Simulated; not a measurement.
The system is TaC.

```xyz
2
Lattice="0.0000 2.2230 2.2230 2.2230 0.0000 2.2230 2.2230 2.2230 0.0000" Properties=species:S:1:pos:R:3 pbc="T T T"
Ta    0.0000    0.0000    0.0000
C     2.2230    2.2230    2.2230
```

Base run:

| Quantity | Value |
| --- | --- |
| Program | unnamed code |
| Functional | LDA |
| Potentials or basis | built-in PAW |
| Cutoff | 420 eV (not typed: the program's choice for these potentials) |
| k mesh | 10 × 10 × 10 |
| Occupations | fermi-dirac, width 0.05 eV |
| Spin | no spin polarisation |

Its results: band gap on the k mesh none (metal or under the smearing width); pressure -7.6 GPa.

**Question.** The run is repeated on the same cell with these changes: functional from LDA to PBE. What comes out?

**Answer.** Band gap on the k mesh none (metal or under the smearing width); pressure 6.6 GPa.

PBE binds less tightly than LDA, so the same cell stands under more pressure.

Caveats: spin-orbit coupling is left out, which moves the levels of the heavy elements; the PAW data sets come from PBE, with cores solved anew for the run's functional, which leaves a small shift of forces and pressure (some runs).

Wall times with 2 atoms in the input: PBE band structure, 1.7 s; LDA band structure, 2.3 s. They ran on one thread of Intel Xeon at 2.3 GHz. Each time covers all that its run computed. The hosts were shared, so the times are rough. The program was a development build.
